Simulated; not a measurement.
The calculation used DFT PBE, scalar-relativistic, plane waves, PAW. All cells share a 420 eV cutoff and Γ-centred k meshes spaced at most about 0.3 Å⁻¹ (about 0.25 or finer for metals, 2π included). Spin is collinear.

All energies are static (0 K, no zero-point motion).

**Question.** Order these relaxed structures of Al3FeSi2 by energy, lowest first, with the energy over the lowest of them.
A.
(parallel moments up to 1.6 μB)
```
Al Si Fe
1.0
     2.38804   -3.86679    0.00000
     2.38804    3.86679    0.00000
     0.00000    0.00000    4.65176
Al Si Fe
3 2 1
Direct
  0.33029 0.66971 0.50000
  0.66971 0.33029 0.50000
  0.50000 0.50000 0.00000
  0.16143 0.83857 0.00000
  0.83857 0.16143 0.00000
  0.00000 0.00000 0.50000
```

B.
(parallel moments up to 1.0 μB)
```
Al Si Fe
1.0
     4.00341    0.00000    0.00000
    -2.00171    3.46706    0.00000
     0.00000    0.00000   10.11289
Al Si Fe
3 2 1
Direct
  0.33333 0.66667 0.75580
  0.33333 0.66667 0.24420
  0.33333 0.66667 0.50000
  0.33333 0.66667 0.00000
  0.66667 0.33333 0.00000
  0.00000 0.00000 0.00000
```

**Answer.** A (0 meV/atom), B (621 meV/atom). Forms: A Cmmm; B P-6m2. Counting Si atoms around Al and Fe (those within 1.25 times the shortest such distance or 1.15 times the sum of covalent radii, 1.27 where that leaves under three; a plus sign parts nearer from farther groups; the shortest distance is added where it exceeds 1.18 times the sum of covalent radii; a slash parts the counts of unlike sites): A has Al 2+4/6, Fe 4; B has Al 1/2+6 from 5.1 Å, Fe 6. A holds Si–Si pairs (shortest 2.50 Å); B holds Si–Si nets (shortest 2.31 Å). Both come from invented guesses. The lowest form computed isn't among them: it has space group I4cm (No. 108), 14.6 Å³/atom, is reached from a Materials Project cell and lies 0.32 eV/atom below the best shown. Even the lowest of the cells shown lies +0.09 eV/atom against the elements.

The magnetic state reached may not be the lowest. Cells relaxed within their symmetry can be saddle points. Some candidate types were left out of the draw beforehand, so a known form may be missing.
